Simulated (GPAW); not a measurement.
Ti:

```xyz
3
Lattice="4.5674 0.0000 0.0000 -2.2837 3.9555 0.0000 0.0000 0.0000 2.8262" Properties=species:S:1:pos:R:3 pbc="T T T"
Ti    2.2837    1.3185    1.4131
Ti    0.0000    2.6370    1.4131
Ti    0.0000    0.0000    0.0000
```

This isn't the form of Ti at room conditions, which is hcp.

```yaml
Program: GPAW 26.7.0
Task: relaxation of cell and atoms
Functional: PBEsol
Potentials_or_basis: PAW data sets generated in the run's folder for this functional
Cutoff: 600 eV
Basis: pw
k_mesh: 5 × 5 × 7
Occupations: fermi-dirac, width 0.05 eV
Spin: no spin polarisation
```

At the start: pressure -4.1 GPa; volume 17.02 Å³/atom.

Question: How do energy, volume and symmetry change on relaxing?

Answer: Over 6 steps the energy falls by 4.7 meV/atom and the volume is 16.43 Å³/atom (-3.5 %); space group P6/mmm (No. 191, to 0.05 Å).

Step by step:
| step | energy change (eV) | largest force (eV/Å) | pressure (GPa) | volume (Å³) |
| --- | --- | --- | --- | --- |
| 1 | 0.0000 | 0.0000 | -4.07 | 51.06 |
| 2 | -0.0056 | 0.0000 | -3.41 | 50.74 |
| 3 | -0.0135 | 0.0000 | 0.12 | 49.20 |
| 4 | -0.0137 | 0.0000 | 0.02 | 49.24 |
| 5 | -0.0140 | 0.0000 | -0.07 | 49.27 |
| 6 | -0.0141 | 0.0000 | -0.10 | 49.28 |

Final structure:
```
CELL_PARAMETERS angstrom
4.50745 0.00000 0.00000
-2.25372 3.90356 0.00000
0.00000 0.00000 2.80082
ATOMIC_POSITIONS crystal
Ti 0.66667 0.33333 0.50000
Ti 0.33333 0.66667 0.50000
Ti 0.00000 0.00000 0.00000
```

Caveat: the real-space grid changes only in steps as the cell moves.

Time and hardware: the PBEsol cell relaxation behind this (3 atoms in its input) needed 76 s of wall time on one thread of Intel Xeon 6975P-C (Granite Rapids). The host was shared with other jobs.
